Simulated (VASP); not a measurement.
Crystal: Y2C.

```
Y C
1.0
     1.81242    1.04640    5.98800
    -1.81242    1.04640    5.98800
     0.00000   -2.09280    5.98800
Y C
2 1
Direct
  0.74207 0.74207 0.74207
  0.25793 0.25793 0.25793
  0.00000 0.00000 0.00000
```

| Quantity | Value |
| --- | --- |
| Program | VASP 6.6.1 |
| Task | relaxation of cell and atoms |
| Functional | PBE |
| Potentials or basis | VASP PAW PBE potentials, release 64 (Y_sv, C) |
| Cutoff | 600 eV |
| k mesh | 9 × 9 × 9 |
| Occupations | fermi-dirac, width 0.05 eV |
| Spin | no spin polarisation |

At the start: pressure -0.3 GPa; volume 22.71 Å³/atom.

Task: Where does the relaxation end?

Result: Over 8 steps the energy falls by 7.1 meV/atom and the volume is 23.03 Å³/atom (+1.4 %); space group R-3m (No. 166, to 0.05 Å).

The path:
```csv
step,energy change (eV),largest force (eV/Å),pressure (GPa),volume (Å³)
1,0.0000,0.3559,-0.30,68.14
2,-0.0122,0.1122,0.79,67.71
3,-0.0134,0.0078,1.26,67.53
4,-0.0204,0.0420,0.37,68.53
5,-0.0209,0.0589,0.00,68.97
6,-0.0209,0.0564,0.04,68.92
7,-0.0213,0.0114,0.02,69.04
8,-0.0213,0.0026,0.02,69.08
```

Final structure:
```
Y C
1.0
     1.80232    1.04057    6.13870
    -1.80232    1.04057    6.13870
     0.00000   -2.08114    6.13870
Y C
2 1
Direct
  0.73971 0.73971 0.73971
  0.26029 0.26029 0.26029
  0.00000 0.00000 0.00000
```

Timing: the PBE cell relaxation behind this (3 atoms in its input) took 32 min of wall time on one MPI rank of Intel Xeon Platinum 8488C (Sapphire Rapids). The command was `mpirun -np 1 vasp_std > vasp.out`. The host was shared with other jobs, which can slow a run.
